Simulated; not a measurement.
# CoO (P3m1): further runs

One crystal, CoO, is run at these levels: PBEsol; tasks: single point.

Everything below comes from runs of the program. Logs are shortened: lines on timing, memory, paths and dates and some standing lists are left out, and cuts for length are marked.

## (1) Starting point

The structure is hexagonal, space group P6_3mc (No. 186). Conventional cell: a = 3.198 Å, b = 3.198 Å, c = 5.229 Å, α = 90.00°, β = 90.00°, γ = 120.00°. Co (site symmetry 3m) is surrounded by 4 O at 1.93 to 1.97 Å. O (site symmetry 3m) has 4 Co at 1.93 to 1.97 Å as nearest neighbours.

Measurements of this composition are mostly on another form, of space group No. 225.

## (2) Single point, PBEsol

input.yaml

```yaml
crystal:
  lattice:
    - [3.1976457435, 0.0, 0.0]
    - [-1.5988228718, 2.7692424462, 0.0]
    - [0.0, 0.0, 5.22870971]
  atoms:
    - { symbol: Co, position: [0.3333333333, 0.6666666667, 0.50336241] }
    - { symbol: Co, position: [0.0, 0.0, 0.00347414] }
    - { symbol: O, position: [0.3333333333, 0.6666666667, 0.8715556] }
    - { symbol: O, position: [0.0, 0.0, 0.37160885] }
hamiltonian:
  xc: pbesol
  pseudopotentials: { kind: paw }
kpoints:
  mp_grid: { grid: [10, 10, 5] }
scf:
  occupations: { method: fermi_dirac, width: 0.05 }
output:
  forces: true
  stress: true
  eigenvalues: true
```

Potentials or basis: built-in PAW.

On the command line:

```
$ dft run input.yaml --threads 2 --pin off --max-ram 5632MiB --backend cpu --events-out ev --progress --plain --runs-dir out
```

Log:

```text
Warning: RAYON_NUM_THREADS=2 ignored (pool sized by the plan → 2); use --threads N
Engine: dft, x86_64-unknown-linux-gnu
Pseudopotentials: kind: paw
Pseudopotential: Co, paw, valence charge 17, recommended cutoff 420 eV (normal), Co.paw
Pseudopotential: O, paw, valence charge 6, recommended cutoff 420 eV (normal), O.paw
Functional definition: PBEsol
  exchange = pbesol_x
  correlation = pbesol_c
Crystal: 4 atoms, lattice volume = 46.301 Å³
Basis set: ecut = 420 eV, 917 PW (Γ), exchange–correlation on 48×48×72 points (8 copies of the dense FFT grid, shifted against one another)
Bands: 28, of which v1, the nominal top of the filled ones, is band 23 counted from 1 (22 counted from 0)
Symmetry: 6 space group operations
Space group: P3m1 (ITA 156), of the structure as read, at distance tolerance 3.6e-5 Å
k-points: 58 of 500 (time reversal used)
Non-local potential: Co, projectors of the file, l = 0: 3, l = 1: 2, l = 2: 3, l = 3: 1
Non-local potential: O, projectors of the file, l = 0: 2, l = 1: 2, l = 2: 1
PAW form: soft (Blöchl's): semilocal exchange-correlation on the pseudo side does not see the compensation charge
PAW frozen core: Co, regenerated for the run's functional, and the local potential with it (the file was generated under x = pbe(κ = 0.804, μ = 0.2195149727645171), c = pbe(β = 0.06672455060314922))
PAW frozen core: O, regenerated for the run's functional, and the local potential with it (the file was generated under x = pbe(κ = 0.804, μ = 0.2195149727645171), c = pbe(β = 0.06672455060314922))
PAW one-centre angular grid: Co, 590 points (default); XC on 64 Gauss nodes
PAW one-centre angular grid: O, 110 points (default); XC on 64 Gauss nodes
Initial density: superposition of atomic densities (neutral atoms: chi_scale 0, normalization atom), corrected by the library's trained network
Initial wavefunctions: pseudopotential atomic-orbital guess
Functional: x = pbesol(κ = 0.804, μ = 0.12345679012345678), c = pbesol(β = 0.046)
SCF iter   1: F=—  HF=-11304.218689 eV  |F-HF|=—  |Δ(HF+E_count)|=         —  Δρ=1.98e-2  dr2=1.00e-1  ethr=1.77e-3  ⟨swp⟩=6.0  Hψ=5955  notcnv=0
preconditioner: auto → LDOS  [metal: Δε(μ)=0.001 eV  Ē_g=7.769 eV  σ=0.050 eV  W_gap=0.00  n_scr=22 (ndim 8)  ℏωp=29.9 eV  f_vac=0.033  D(μ)=6.23/eV (n_scr^D=98)  β→1.0]
SCF iter   2: F=—  HF=-11304.219888 eV  |F-HF|=—  |Δ(HF+E_count)|=   1.20e-3  Δρ=2.42e-2  dr2=9.57e-2  ethr=2.18e-4  ⟨swp⟩=2.6  Hψ=3584  notcnv=0
SCF iter   3: F=—  HF=-11304.190702 eV  |F-HF|=—  |Δ(HF+E_count)|=   2.92e-2  Δρ=3.68e-3  dr2=4.40e-3  ethr=2.08e-4  ⟨swp⟩=2.0  Hψ=2587  notcnv=0
SCF iter   4: F=—  HF=-11304.190620 eV  |F-HF|=—  |Δ(HF+E_count)|=   8.15e-5  Δρ=2.44e-3  dr2=9.89e-4  ethr=9.57e-6  ⟨swp⟩=2.0  Hψ=2164  notcnv=0
SCF iter   5: F=—  HF=-11304.190377 eV  |F-HF|=—  |Δ(HF+E_count)|=   2.43e-4  Δρ=8.03e-4  dr2=2.26e-4  ethr=2.15e-6  ⟨swp⟩=2.4  Hψ=2446  notcnv=0
SCF iter   6: F=—  HF=-11304.190364 eV  |F-HF|=—  |Δ(HF+E_count)|=   1.33e-5  Δρ=1.51e-4  dr2=6.50e-6  ethr=4.91e-7  ⟨swp⟩=1.6  Hψ=2036  notcnv=0
SCF iter   7: F=—  HF=-11304.190425 eV  |F-HF|=—  |Δ(HF+E_count)|=   6.12e-5  Δρ=6.01e-5  dr2=1.17e-6  ethr=1.41e-8  ⟨swp⟩=2.3  Hψ=2442  notcnv=0
SCF iter   8: F=-11304.190425 eV  HF=-11304.190425 eV  |F-HF|=2.44e-8  |Δ(HF+E_count)|=   1.32e-8  Δρ=1.23e-5  dr2=3.71e-8  ethr=2.17e-10  ⟨swp⟩=3.6  Hψ=6598  notcnv=0
SCF 1 converged in 8 iterations: F = -11304.190425 eV  dr2 = 3.71e-8
SCF converged after 8 iterations
Free energy (F): -11304.190425 eV
Harris-Foulkes:  -11304.190425 eV  (|F-HF|=2.44e-8)
Internal energy: -11304.138188 eV  (E = F + TS)
E sigma→0 (E₀):  -11304.164306 eV
Entropy (-TS):   -0.052237 eV (-13.059 meV/atom)
Fermi energy:    10.762550 eV
--- Per-component energies (eV) ---
  E_band       = -743.685964
  E_kinetic    = 1236.270085
  E_local      = -7795.744516  (includes V_loc(G=0)·N_el)
  E_nonlocal   = 1026.462503
  E_hartree    = 3212.502591
  E_xc         = -451.806553
  E_vxc        = -583.618725  (∫ρ·V_xc dr)
  E_paw        = -3273.957960  (= ΣΔE_a)
  E_vpaw       = -1052.074764  (= ΣTr[D̂ρ^β])
  E_aug_tail   = 0.005047  (compensation charges beyond the density's cutoff)
  E_ewald      = -5258.316798
  E_core_change = 0.447414  (= ΣΔE_core)
  E_smearing   = -0.052237  (= −TS)
  E_closure    = 0.000000  (closes the sum)
  Σ components = -11304.190425   (vs F -11304.190425, Δ=0.00e0)
--- Forces (eV/Å), atoms counted from 1 ---
  atom   1  Co    -0.00000000     0.00000000    -0.07504814
  atom   2  Co     0.00000000    -0.00000000    -0.07696026
  atom   3  O     -0.00000000     0.00000000     0.07556255
  atom   4  O      0.00000000    -0.00000000     0.07645854
  max |Σ_I F_I| component: 1.27e-5 eV/Å
--- Stress (GPa, compression-positive) ---
      -24.659679       0.000000       0.000000
        0.000000     -24.659679      -0.000000
        0.000000      -0.000000     -17.165778
  P = ⅓ Tr σ = -22.1617 GPa (-221.617 kbar)
--- Band table (eV; the first three rows and the last of 58) ---
  k-point 0: bands = ["-83.8636", "-83.8619", "-47.3305", "-47.3145", "-47.3145", "-47.3108", "-47.3108", "-47.3074", "-9.4190", "-8.7884", "3.6038", "4.8889", "5.0378", "5.0378", "5.2857", "5.2857", "9.3642", "9.3642", "9.7087", "9.8505", "9.8505", "10.8915", "11.1548", "11.1548", "11.9833", "12.0687", "12.0687", "16.2509"]
  k-point 1: bands = ["-83.8634", "-83.8620", "-47.3283", "-47.3141", "-47.3141", "-47.3111", "-47.3111", "-47.3096", "-9.3602", "-8.8498", "3.6605", "4.6805", "5.0542", "5.0542", "5.2540", "5.2540", "9.4249", "9.4249", "9.8286", "9.8286", "9.9412", "11.0766", "11.2243", "11.2243", "11.9733", "11.9733", "12.0969", "15.4166"]
  k-point 2: bands = ["-83.8630", "-83.8624", "-47.3225", "-47.3154", "-47.3132", "-47.3132", "-47.3120", "-47.3120", "-9.2046", "-9.0096", "3.8667", "4.2453", "5.1042", "5.1042", "5.1805", "5.1805", "9.5751", "9.5751", "9.7352", "9.7352", "10.4832", "10.9901", "11.4354", "11.4354", "11.7268", "11.7268", "12.8535", "14.1008"]
  k-point 57: bands = ["-83.8616", "-83.8614", "-47.3298", "-47.3293", "-47.3235", "-47.3218", "-47.3140", "-47.3132", "-8.6748", "-8.6510", "4.0624", "4.0737", "4.5659", "4.5764", "5.5098", "5.5251", "9.1139", "9.2536", "9.7714", "9.7799", "10.1548", "10.1569", "10.3894", "10.4533", "10.9098", "10.9696", "17.5880", "17.8219"]
```

It took 17 s on 2 threads of Intel Xeon at 2.50GHz (Skylake/Cascade Lake), shared host; peak memory 0.35 GiB.

Results:

- Free energy: -11304.1904 eV
- Pressure: -22.2 GPa
- Largest force: 0.077 eV/Å
- Band gap on the k mesh: none (metal or under the smearing width)

Forces in eV/Å, atoms in the order of the input:
```
Co   0.000  0.000 -0.075
Co   0.000  0.000 -0.077
O    0.000  0.000  0.076
O    0.000  0.000  0.076
```

Stress tensor (GPa, compression positive):
```
-24.66   0.00   0.00
  0.00 -24.66   0.00
  0.00   0.00 -17.17
```

Caveat: the pressure holds a Pulay correction of +0.6 GPa for the finite cutoff; the run has no spin polarisation; semilocal functionals often make such compounds metallic where correlation or magnetic order opens a gap, which also shifts bond lengths; the PAW data sets come from PBE, with cores solved anew for the run's functional, which leaves a small shift of forces and pressure. With open d or f shells a metallic result of PBEsol can be an artefact of self-interaction; +U or a hybrid may open a gap.

## (3) Single point, PBEsol, collinear spin, ferromagnetic start

Edit input.yaml of step 2 so:

```diff
@@ -6,4 +6,4 @@
   atoms:
-    - { symbol: Co, position: [0.3333333333, 0.6666666667, 0.50336241] }
-    - { symbol: Co, position: [0.0, 0.0, 0.00347414] }
+    - { symbol: Co, position: [0.3333333333, 0.6666666667, 0.50336241], spin: 2.0 }
+    - { symbol: Co, position: [0.0, 0.0, 0.00347414], spin: 2.0 }
     - { symbol: O, position: [0.3333333333, 0.6666666667, 0.8715556] }
@@ -13,2 +13,4 @@
   pseudopotentials: { kind: paw }
+magnetization:
+  spin_polarized: true
 kpoints:
```

Potentials or basis: built-in PAW.

On the command line:

```
$ dft run input.yaml --threads 2 --pin off --max-ram 5632MiB --backend cpu --events-out ev --progress --plain --runs-dir out
```

Log:

```text
Warning: RAYON_NUM_THREADS=2 ignored (pool sized by the plan → 2); use --threads N
Engine: dft, x86_64-unknown-linux-gnu
Pseudopotentials: kind: paw
Pseudopotential: Co, paw, valence charge 17, recommended cutoff 420 eV (normal), Co.paw
Pseudopotential: O, paw, valence charge 6, recommended cutoff 420 eV (normal), O.paw
Functional definition: PBEsol
  exchange = pbesol_x
  correlation = pbesol_c
Crystal: 4 atoms, lattice volume = 46.301 Å³
Basis set: ecut = 420 eV, 917 PW (Γ), exchange–correlation on 48×48×72 points (8 copies of the dense FFT grid, shifted against one another)
Bands: 30, of which v1, the nominal top of the filled ones, is band 23 counted from 1 (22 counted from 0)
Symmetry: 6 space group operations
Space group: P3m1 (ITA 156), of the structure as read, at distance tolerance 3.6e-5 Å
Magnetic group: BNS 156.49 (UNI 1279), of the structure as read, at distance tolerance 3.6e-5 Å
k-points: 58 of 500 (time reversal used)
Non-local potential: Co, projectors of the file, l = 0: 3, l = 1: 2, l = 2: 3, l = 3: 1
Non-local potential: O, projectors of the file, l = 0: 2, l = 1: 2, l = 2: 1
PAW form: soft (Blöchl's): semilocal exchange-correlation on the pseudo side does not see the compensation charge
PAW frozen core: Co, regenerated for the run's functional, and the local potential with it (the file was generated under x = pbe(κ = 0.804, μ = 0.2195149727645171), c = pbe(β = 0.06672455060314922))
[... 59 lines left out ...]
  E_paw        = -3275.810276  (= ΣΔE_a)
  E_vpaw       = -1053.012727  (= ΣTr[D̂ρ^β])
  E_aug_tail   = 0.005134  (compensation charges beyond the density's cutoff)
  E_ewald      = -5258.316798
  E_core_change = 0.447414  (= ΣΔE_core)
  E_smearing   = -0.033108  (= −TS)
  E_closure    = -0.000000  (closes the sum)
  Σ components = -11305.005526   (vs F -11305.005526, Δ=0.00e0)
--- Forces (eV/Å), atoms counted from 1 ---
  atom   1  Co     0.00000000    -0.00000000     0.10142056
  atom   2  Co    -0.00000000     0.00000000     0.09594336
  atom   3  O     -0.00000000     0.00000000    -0.09804708
  atom   4  O      0.00000000    -0.00000000    -0.09931531
  max |Σ_I F_I| component: 1.52e-6 eV/Å
--- Stress (GPa, compression-positive) ---
      -10.554332       0.000000       0.000000
        0.000000     -10.554332      -0.000000
        0.000000      -0.000000      -8.592339
  P = ⅓ Tr σ = -9.9003 GPa (-99.003 kbar)
--- Band table (eV; the first three rows and the last of 116) ---
  k-point 0 ↑: bands = ["-85.3313", "-82.6981", "-48.9349", "-48.6615", "-48.6615", "-46.2906", "-46.1208", "-46.1208", "-9.0271", "-8.3099", "3.8400", "4.9682", "4.9682", "5.0090", "5.8615", "5.8615", "8.6743", "8.6743", "9.1875", "9.9651", "9.9651", "10.9130", "10.9130", "10.9978", "12.4591", "12.8830", "12.8830", "16.3188", "18.0324", "24.4548"]
  k-point 1 ↑: bands = ["-85.3313", "-82.6981", "-48.9349", "-48.6615", "-48.6615", "-46.2906", "-46.1208", "-46.1208", "-8.9716", "-8.3684", "3.8711", "4.8362", "4.9690", "4.9690", "5.8411", "5.8411", "8.7072", "8.7072", "9.3103", "9.9838", "9.9838", "10.9235", "10.9235", "11.3240", "12.5283", "12.8377", "12.8377", "15.5485", "18.7826", "23.5817"]
  k-point 2 ↑: bands = ["-85.3313", "-82.6981", "-48.9349", "-48.6615", "-48.6615", "-46.2907", "-46.1208", "-46.1208", "-8.8458", "-8.4992", "3.9880", "4.5006", "4.9708", "4.9708", "5.8088", "5.8088", "8.7616", "8.7616", "9.5408", "10.0085", "10.0085", "10.9491", "10.9491", "11.7280", "12.7602", "12.7602", "13.0606", "14.3023", "20.0924", "21.7307"]
  k-point 57 ↓: bands = ["-85.3309", "-82.6967", "-48.9348", "-48.6744", "-48.6707", "-46.2879", "-46.1358", "-46.1314", "-8.3499", "-8.0625", "4.2632", "4.3757", "4.6706", "5.0137", "5.6047", "5.9434", "8.0630", "8.7342", "9.1728", "9.3228", "9.5555", "10.2523", "10.6257", "11.0066", "11.7059", "11.9052", "17.5689", "18.0578", "18.9450", "19.2584"]
```

Wall time 71 s (2 threads of Intel Xeon at 2.50GHz (Skylake/Cascade Lake), shared host); peak memory 0.47 GiB.

Results:

* Free energy: -11305.0055 eV
* Pressure: -9.9 GPa
* Largest force: 0.101 eV/Å
* Band gap on the k mesh: none (metal or under the smearing width)
* Net moment: 0.00 μB per cell
* Absolute moment: 4.97 μB per cell
* Site moments: Co +2.09, -2.09; O -0.16, +0.16 μB

Forces on the atoms (eV/Å):
```
Co   0.000  0.000  0.101
Co   0.000  0.000  0.096
O    0.000  0.000 -0.098
O    0.000  0.000 -0.099
```

Stress tensor (GPa, compression positive):
```
-10.55   0.00   0.00
  0.00 -10.55   0.00
  0.00   0.00  -8.59
```

Caveat: the pressure holds a Pulay correction of +0.7 GPa for the finite cutoff; semilocal functionals often make such compounds metallic where correlation or magnetic order opens a gap, which also shifts bond lengths; the PAW data sets come from PBE, with cores solved anew for the run's functional, which leaves a small shift of forces and pressure; the starting moments weren't kept.
